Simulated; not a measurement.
## ZrIr: the change of pressure with volume scale

Periodic Kohn-Sham DFT of a crystal at fixed atoms, scaled to volume_scale times the given cell; pressure positive in compression, energy less spherical unpolarised free atoms, largest_vzz the field gradient of largest size among the nuclei. The results are calculated, by an electronic-structure code.

The cell before it is scaled or strained (space group Pm-3m, No. 221):
```
cell vectors (Å)
   3.3180     0.0000     0.0000
   0.0000     3.3180     0.0000
   0.0000     0.0000     3.3180
atoms (fractions of the cell vectors)
Zr  0.50000  0.50000  0.50000
Ir  0.00000  0.00000  0.00000
```

Settings of every row: method frozen-core PAW; functional PBE; relativity scalar; k mesh 10x10x10; filling fermi-dirac; smearing width 0.05 eV; wave cutoff 420 eV; paw set soft_2.

Atom start moment: 0 on all atoms.

Limits: no spin-orbit coupling on heavy atoms.

```csv
row,volume scale,V (Å³/atom),pressure (GPa)
1,0.95,17.351,8.236
2,0.975,17.808,2.692
3,1,18.264,-2.154
4,1.025,18.721,?
5,1.05,19.177,-10.079
```

Question: what pressure should row 4 give?

Worked fit of pressure. Take u = (V_r/V)^(2/3) − 1 with V_r = 18.036 Å³ an atom, which is twice the finite (Eulerian) strain; such expansions in the strain, on which the Birch-Murnaghan equation of state is built, carry the rest volume and the bulk modulus. The shown rows have u = 0.02615, 0.00852, -0.00834, -0.04007. Least squares give pressure = 0.1879 + 287.402 × u + 778.14 × u² GPa; a straight line predicts inner rows, each left out in turn, worse (root mean square 0.53 against 0.0022 GPa). The rows lie off it by 0.000, -0.001, 0.001, 0.000. The pressure vanishes at u = -0.0007, or V = 18.05 Å³ an atom, and there the bulk modulus at fixed shape and fractions is B = −V dP/dV = (2/3)(1 + u) dP/du = 191 GPa. The withheld row has u = -0.02454, so the fit gives 0.1879 + 287.402 × (-0.02454) + 778.14 × (-0.02454)² = -6.396 GPa.

The calculation gave -6.384 GPa. The fit lies 0.012 GPa (0.066 % of the column's range) below it; its largest miss of a shown row is 0.001 GPa.

Time and hardware: 5 timed runs behind this (inputs of 2 atoms) took 4 to 15 s of wall time each (median 4.4 s), on one thread (processor not recorded). The program was a development build.
